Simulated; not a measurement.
# EuGe3Pt (I4mm): band structure with PBEsol

Aim: the band structure of EuGe3Pt with PBEsol.

All numbers are computed with an electronic-structure code; they aren't measurements. Logs are shortened: lines on timing, memory, paths and dates and some standing lists are left out, and cuts for length are marked.

## (1) Starting point

Symmetry: I4mm, No. 107, tetragonal system. Conventional cell: a = 4.463 Å, b = 4.463 Å, c = 10.062 Å, α = 90.00°, β = 90.00°, γ = 90.00°. Around Pt (site symmetry 4mm) lie 5 Ge at 2.45 to 2.49 Å. Eu (site symmetry 4mm) has 12 Ge at 3.30 to 3.41 Å and 5 Pt at 3.49 to 3.55 Å as nearest neighbours. Ge (site symmetry 2mm) has 2 Pt at 2.49 Å and 2 Ge at 2.68 Å as nearest neighbours. Ge (site symmetry 4mm) is surrounded by 1 Pt at 2.45 Å and 4 Ge at 2.68 Å.

## (2) Band structure, PBEsol, non-collinear spin, ferromagnetic start, spin-orbit coupling

The input, input.yaml:

```yaml
crystal:
  lattice:
    - [-2.23165, 2.23165, 5.03125]
    - [2.23165, -2.23165, 5.03125]
    - [2.23165, 2.23165, -5.03125]
  atoms:
    - { symbol: Pt, position: [0.64751, 0.64751, 0.0] }
    - { symbol: Eu, position: [0.0, 0.0, 0.0], spin: 6.999, spin_axis: [4.041, 4.041, 4.041] }
    - { symbol: Ge, position: [0.25688, 0.75688, 0.5] }
    - { symbol: Ge, position: [0.75688, 0.25688, 0.5] }
    - { symbol: Ge, position: [0.4045, 0.4045, 0.0] }
hamiltonian:
  xc: pbesol
  pseudopotentials: { kind: paw_fr }
magnetization:
  noncollinear: true
  spin_orbit: true
kpoints:
  mp_grid: { grid: [6, 6, 6] }
  band_path:
    path:
      - [[0.0, 0.0, 0.0], [0.0, 0.0, 0.5], [-0.098371745, 0.098371745, 0.5], [-0.2991858725, 0.2991858725, 0.2991858725], [0.0, 0.0, 0.0], [0.5, 0.5, -0.5], [0.2991858725, 0.7008141275, -0.2991858725], [0.0, 0.5, 0.0], [0.25, 0.25, 0.25], [0.5, 0.5, -0.098371745], [0.5, 0.5, -0.5]]
      - [[0.0, 0.0, 0.5], [0.25, 0.25, 0.25]]
    npoints: 14
scf:
  occupations: { method: fermi_dirac, width: 0.05 }
  n_extra_bands: 12
output:
  forces: true
  stress: true
  eigenvalues: true
  fatbands: true
```

Potentials or basis: built-in PAW.

Command:

```console
$ dft run input.yaml --threads 2 --pin off --max-ram 5632MiB --backend cpu --events-out ev --progress --plain --runs-dir out
```

The log of the run:

```text
Warning: output.stress: scf.convergence.dr2_threshold = 1e-7 eV (the SCF's general default) is looser than the 5e-10 eV advised for a printed stress (1e-10 eV for each atom of the cell: 5). What an SCF threshold leaves in a stress goes as its square root, and in the free energy as the threshold itself, and one threshold admits the most on a small cell: of the crystals measured, under no hybrid functional and no lock of the moments, on runs that ended without the residual-converged pass, on stresses that held no estimate of that error, the worst erred by over 100 MPa in a component at 1e-7 eV an atom and by under 5 at 1e-10. Set scf.convergence.dr2_threshold to 5e-10 eV or tighter. The threshold is an SCF's pass mark: one that does not reach it within its budget of iterations ends unconverged, or closes short of it on a stop that the run arms, and scf.convergence.dr2_threshold's page says what that costs each kind of run
Warning: RAYON_NUM_THREADS=2 ignored (pool sized by the plan → 2); use --threads N
Eu: projections on atomic orbitals take those of the free atom [Kr 4d10] 4f7 5s2 5p6 5d0 6s2, of charge +0.00 (hamiltonian.pseudopotentials.projection_atoms); the dataset's partial waves leave at most 9.9e-4 of an orbital's norm unspanned inside its sphere
scf.n_extra_bands = 12 over 77 filled bands (N_el = 77.0): the run solves 89 bands
Engine: dft, x86_64-unknown-linux-gnu
Pseudopotentials: kind: paw_fr
Pseudopotential: Pt, paw_fr, valence charge 18, recommended cutoff 420 eV (normal), Pt.paw#standard-fr
Pseudopotential: Eu, paw_fr, valence charge 17, recommended cutoff 420 eV (normal), Eu.paw#standard-fr
Pseudopotential: Ge, paw_fr, valence charge 14, recommended cutoff 420 eV (normal), Ge.paw#standard-fr
Functional definition: PBEsol
  exchange = pbesol_x
[... 89 lines left out ...]
  atom   1  Pt     0.00000561     0.00000561    -0.00390598
  atom   2  Eu    -0.00000086    -0.00000086    -0.10895669
  atom   3  Ge     0.00000014    -0.00000358    -0.01702281
  atom   4  Ge    -0.00000358     0.00000014    -0.01702281
  atom   5  Ge    -0.00000137    -0.00000137     0.14690939
  max |Σ_I F_I| component: 1.09e-6 eV/Å
--- Stress (GPa, compression-positive) ---
       -1.877768       0.000001       0.000055
        0.000001      -1.877768       0.000055
        0.000050       0.000050      -2.795834
  P = ⅓ Tr σ = -2.1838 GPa (-21.838 kbar)
--- Band table (eV; the first three rows and the last of 114) ---
  k-point 0: bands = ["-85.1793", "-85.1720", "-50.5442", "-50.5434", "-35.5295", "-35.5293", "-35.5252", "-35.5214", "-27.6266", "-24.6431", "-11.3268", "-11.3252", "-11.3144", "-11.3133", "-11.2570", "-11.2568", "-11.2516", "-11.2515", "-11.1709", "-11.1691", "-11.1510", "-11.1499", "-10.7501", "-10.7475", "-10.7383", "-10.7373", "-10.7118", "-10.7106", "-10.6907", "-10.6898", "-10.6674", "-10.6667", "-10.6517", "-10.6508", "-10.5802", "-10.5778", "-10.5539", "-10.5537", "-10.5498", "-10.5478", "-8.6072", "-7.9326", "-5.2443", "-4.2282", "-3.6601", "-3.1173", "1.3925", "1.4137", "6.0977", "6.1092", "6.2511", "6.2698", "8.1566", "8.1624", "8.4355", "8.4477", "9.4584", "9.5251", "9.7987", "9.8037", "10.2772", "10.2985", "10.5169", "10.5791", "11.5593", "11.6041", "11.8343", "11.8796", "12.8591", "13.0802", "13.1469", "13.2599", "13.3805", "13.3897", "13.5102", "13.6154", "14.1146", "14.1318", "14.3567", "14.4064", "14.5546", "14.6341", "14.8078", "16.7873", "17.3288", "17.3867", "17.5429", "17.5482", "17.6311"]
  k-point 1: bands = ["-85.1793", "-85.1720", "-50.5443", "-50.5435", "-35.5297", "-35.5294", "-35.5252", "-35.5216", "-27.6256", "-24.6417", "-11.3250", "-11.3227", "-11.3157", "-11.3128", "-11.2576", "-11.2569", "-11.2531", "-11.2526", "-11.1714", "-11.1697", "-11.1534", "-11.1468", "-10.7502", "-10.7431", "-10.7400", "-10.7331", "-10.7156", "-10.7062", "-10.6976", "-10.6927", "-10.6683", "-10.6660", "-10.6558", "-10.6489", "-10.5796", "-10.5751", "-10.5570", "-10.5518", "-10.5502", "-10.5487", "-8.6172", "-7.9350", "-5.2703", "-4.2451", "-3.6580", "-3.1590", "1.8149", "1.8497", "5.5289", "5.5915", "6.1885", "6.2057", "7.9423", "7.9988", "8.2890", "8.6198", "9.4736", "9.6274", "9.7398", "9.8061", "10.0862", "10.3620", "10.6992", "10.8579", "11.8059", "11.9308", "11.9697", "12.2554", "12.3887", "12.5070", "12.7835", "13.0423", "13.1513", "13.2010", "13.2462", "13.3786", "13.4077", "13.5418", "13.6548", "15.1466", "15.3926", "15.8407", "16.0193", "16.1953", "16.3058", "17.0844", "17.3691", "17.4230", "17.5125"]
  k-point 2: bands = ["-85.1793", "-85.1720", "-50.5443", "-50.5435", "-35.5302", "-35.5295", "-35.5252", "-35.5222", "-27.6238", "-24.6390", "-11.3238", "-11.3215", "-11.3149", "-11.3121", "-11.2600", "-11.2595", "-11.2542", "-11.2539", "-11.1722", "-11.1707", "-11.1533", "-11.1465", "-10.7475", "-10.7402", "-10.7381", "-10.7310", "-10.7166", "-10.7079", "-10.7049", "-10.7002", "-10.6678", "-10.6632", "-10.6546", "-10.6520", "-10.5737", "-10.5696", "-10.5566", "-10.5551", "-10.5529", "-10.5494", "-8.6364", "-7.9398", "-5.3154", "-4.2730", "-3.6552", "-3.2245", "2.9440", "2.9841", "4.7998", "4.8332", "5.6982", "5.7379", "7.6836", "7.7656", "8.5007", "8.7897", "8.9307", "9.1843", "9.3931", "9.7270", "9.9504", "10.3338", "10.4868", "10.8428", "11.0850", "11.3851", "11.5296", "11.5519", "11.8341", "11.9769", "12.9973", "13.1348", "13.2096", "13.3484", "13.3942", "13.4900", "13.5485", "15.2036", "15.4435", "15.5018", "15.5480", "16.1385", "16.4311", "17.2640", "17.4010", "17.4038", "17.4326", "17.5379", "17.7886"]
  k-point 113: bands = ["-85.1793", "-85.1720", "-50.5443", "-50.5435", "-35.5302", "-35.5295", "-35.5252", "-35.5222", "-27.6238", "-24.6390", "-11.3237", "-11.3215", "-11.3147", "-11.3122", "-11.2603", "-11.2593", "-11.2543", "-11.2539", "-11.1723", "-11.1706", "-11.1530", "-11.1466", "-10.7479", "-10.7401", "-10.7383", "-10.7301", "-10.7164", "-10.7084", "-10.7051", "-10.7001", "-10.6668", "-10.6630", "-10.6546", "-10.6527", "-10.5738", "-10.5696", "-10.5567", "-10.5553", "-10.5530", "-10.5485", "-8.6377", "-7.9433", "-5.3160", "-4.2794", "-3.6719", "-3.2245", "3.2671", "3.2957", "4.9239", "4.9612", "4.9964", "5.0307", "8.1358", "8.3365", "8.3615", "8.5714", "8.8714", "9.1348", "9.2564", "9.2824", "9.8024", "10.0354", "10.4859", "10.5543", "11.0020", "11.3910", "11.8891", "12.0609", "12.3852", "12.7460", "13.0271", "13.1481", "13.2304", "13.3574", "13.4094", "13.5115", "13.5673", "15.2515", "15.4114", "15.4445", "15.5025", "16.2782", "16.4559", "16.5737", "16.6142", "17.4599", "17.5292", "17.6082", "17.8222"]
```

Wall time 12 min (2 threads of Intel Xeon Platinum 8259CL at 2.50GHz (Skylake/Cascade Lake), shared host); peak memory 2 GiB.

Results:

| Quantity | Value |
| --- | --- |
| Free energy | -33855.6114 eV |
| Pressure | -2.2 GPa |
| Largest force | 0.147 eV/Å |
| Band gap on the k mesh | none (metal or under the smearing width) |
| Net moment | 6.72 μB per cell |
| Absolute moment | 6.89 μB per cell |

Forces in eV/Å, atoms in the order of the input:
```
Pt   0.000  0.000 -0.004
Eu   0.000  0.000 -0.109
Ge   0.000  0.000 -0.017
Ge   0.000  0.000 -0.017
Ge   0.000  0.000  0.147
```

Stress tensor (GPa, compression positive):
```
-1.88  0.00  0.00
 0.00 -1.88  0.00
 0.00  0.00 -2.80
```

Levels at the corners of the path, in eV from the Fermi level:
```tsv
point	band 75	band 76	band 77	band 78	band 79	band 80
Γ	-0.25	-0.14	0.36	0.38	0.60	0.65
X	-0.36	-0.26	-0.21	1.97	2.07	2.93
Y	-0.36	-0.26	-0.20	1.77	1.92	2.62
S	-0.28	-0.26	-0.01	0.39	0.58	1.03
Γ	-0.25	-0.14	0.36	0.38	0.60	0.65
Z	-0.15	1.07	1.25	1.39	1.42	1.56
S1	-0.28	-0.26	-0.01	0.39	0.58	1.03
N	-0.32	-0.19	-0.11	0.12	0.25	1.15
P	-0.36	-0.27	-0.21	1.16	1.28	3.03
Y1	-0.36	-0.26	-0.20	1.77	1.92	2.62
Z	-0.15	1.07	1.25	1.39	1.42	1.56
X	-0.36	-0.26	-0.21	1.97	2.07	2.93
P	-0.36	-0.27	-0.21	1.16	1.28	3.03
```

Moments on the atoms (μB; x, y, z):
```
Pt   0.00  0.00 -0.02
Eu   0.00  0.00  6.30
Ge   0.00  0.00 -0.01
Ge   0.00  0.00 -0.01
Ge   0.00  0.00 -0.01
```

Caveat: without U or exact exchange the f levels are misplaced, which can close gaps and shift moments and volumes; the PAW data sets come from PBE, with cores solved anew for the run's functional, which leaves a small shift of forces and pressure; the thresholds are loose for stress. The state reached can hang on the start; a lower one may exist.
